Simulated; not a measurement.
# BeCo: the cost of one run

Method: DFT PBE, with the methods named in each step.

## (1) The system as given

It takes space group Pm-3m (No. 221, cubic). Conventional cell: a = 2.606 Å, b = 2.606 Å, c = 2.606 Å, α = 90.00°, β = 90.00°, γ = 90.00°. Be (site symmetry m-3m) has 8 Co at 2.26 Å as nearest neighbours. Around Co (site symmetry m-3m) lie 8 Be at 2.26 Å.

Coordinates:

```xyz
2
Lattice="2.6060 0.0000 0.0000 0.0000 2.6060 0.0000 0.0000 0.0000 2.6060" Properties=species:S:1:pos:R:3 pbc="T T T"
Be    0.0000    0.0000    0.0000
Co    1.3030    1.3030    1.3030
```

Atoms are numbered in the order of the input: Be1, Co2.

## (2) Free moments, LAPW

input.yaml reads:

```yaml
crystal:
  lattice:
    - [2.606, 0.0, 0.0]
    - [0.0, 2.606, 0.0]
    - [0.0, 0.0, 2.606]
  atoms:
    - { symbol: Be, position: [0.0, 0.0, 0.0] }
    - { symbol: Co, position: [0.5, 0.5, 0.5], spin: 2.0 }
magnetization:
  spin_polarized: true
kpoints:
  mp_grid: { grid: [13, 13, 13] }
scf:
  occupations: { method: fermi_dirac, width: 0.05 }
hamiltonian:
  xc: pbe
  pseudopotentials: { kind: all_electron, lapw: { basis_error: 0.0005 } }
output:
  forces: true
  stress: true
  eigenvalues: false
  populations: true
```

The run is started by

```sh
$ dft run input.yaml --threads 1 --pin off --max-ram 3072MiB --backend cpu --events-out ev --progress --plain --runs-dir out
```

**Question.** How long does this run take on 1 thread of Arm Neoverse V1, shared host, and how much memory does it need?

About 25 s, with a peak of 0.46 GiB.
